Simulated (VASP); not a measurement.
BPO4:

```
CELL_PARAMETERS angstrom
-2.16600 2.16600 3.32000
2.16600 -2.16600 3.32000
2.16600 2.16600 -3.32000
ATOMIC_POSITIONS crystal
P 0.00000 0.00000 0.00000
O 0.00700 0.60900 0.87800
O 0.87100 0.99300 0.60200
O 0.73100 0.12900 0.12200
O 0.39100 0.26900 0.39800
B 0.75000 0.25000 0.50000
```

- Program: VASP 6.6.1
- Task: relaxation of cell and atoms
- Functional: PBEsol
- Dispersion: D3(BJ)
- Potentials or basis: VASP PAW PBE potentials, release 64 (P, O, B)
- Cutoff: 600 eV
- k mesh: 9 × 9 × 9
- Occupations: fermi-dirac, width 0.05 eV
- Spin: no spin polarisation

At the start: pressure 2.6 GPa; volume 10.38 Å³/atom.

**Question.** How do energy, volume and symmetry change on relaxing?

**Answer.** Over 20 steps the energy falls by 12.0 meV/atom and the volume is 10.36 Å³/atom (-0.2 %); space group I-4 (No. 82, to 0.05 Å).

Step by step:
| step | energy change (eV) | largest force (eV/Å) | pressure (GPa) | volume (Å³) |
| --- | --- | --- | --- | --- |
| 1 | 0.0000 | 1.3756 | 2.62 | 62.30 |
| 2 | 0.2051 | 3.0494 | 0.88 | 63.85 |
| 3 | -0.0610 | 0.2801 | 1.37 | 62.79 |
| 4 | -0.0610 | 0.2696 | 1.38 | 62.78 |
| 5 | -0.0632 | 0.1963 | -2.43 | 63.55 |
| 6 | -0.0662 | 0.1303 | -0.85 | 63.22 |
| 7 | -0.0695 | 0.0594 | -0.54 | 63.03 |
| 8 | -0.0703 | 0.0957 | -0.26 | 62.87 |
| 9 | -0.0701 | 0.1631 | -0.07 | 62.64 |
| 10 | -0.0707 | 0.0484 | -0.20 | 62.76 |
| 11 | -0.0711 | 0.0474 | 0.07 | 62.62 |
| 12 | -0.0713 | 0.0630 | 0.48 | 62.39 |
| 13 | -0.0715 | 0.0540 | 0.42 | 62.37 |
| 14 | -0.0719 | 0.0305 | 0.22 | 62.30 |
| 15 | -0.0719 | 0.0613 | -0.24 | 62.18 |
| 16 | -0.0720 | 0.0339 | -0.01 | 62.24 |
| 17 | -0.0721 | 0.0207 | -0.01 | 62.23 |
| 18 | -0.0721 | 0.0302 | -0.03 | 62.22 |
| 19 | -0.0722 | 0.0236 | -0.04 | 62.20 |
| 20 | -0.0723 | 0.0074 | -0.10 | 62.16 |

Final structure:
```
CELL_PARAMETERS angstrom
-2.16104 2.16104 3.32764
2.16104 -2.16104 3.32764
2.16104 2.16104 -3.32764
ATOMIC_POSITIONS crystal
P 0.00000 0.00000 0.00000
O 0.01760 0.61358 0.88509
O 0.86749 0.98240 0.59598
O 0.72849 0.13251 0.11491
O 0.38642 0.27151 0.40402
B 0.75000 0.25000 0.50000
```

Caveat: the PAW data sets were made with another functional, which shifts forces and pressure a little.

The PBEsol+D3(BJ) cell relaxation behind this (6 atoms in its input) took 13 min on one MPI rank of Intel Xeon 6975P-C (Granite Rapids). The command was `mpirun -np 1 vasp_std > vasp.out`. The host was shared with other jobs, which can slow a run.
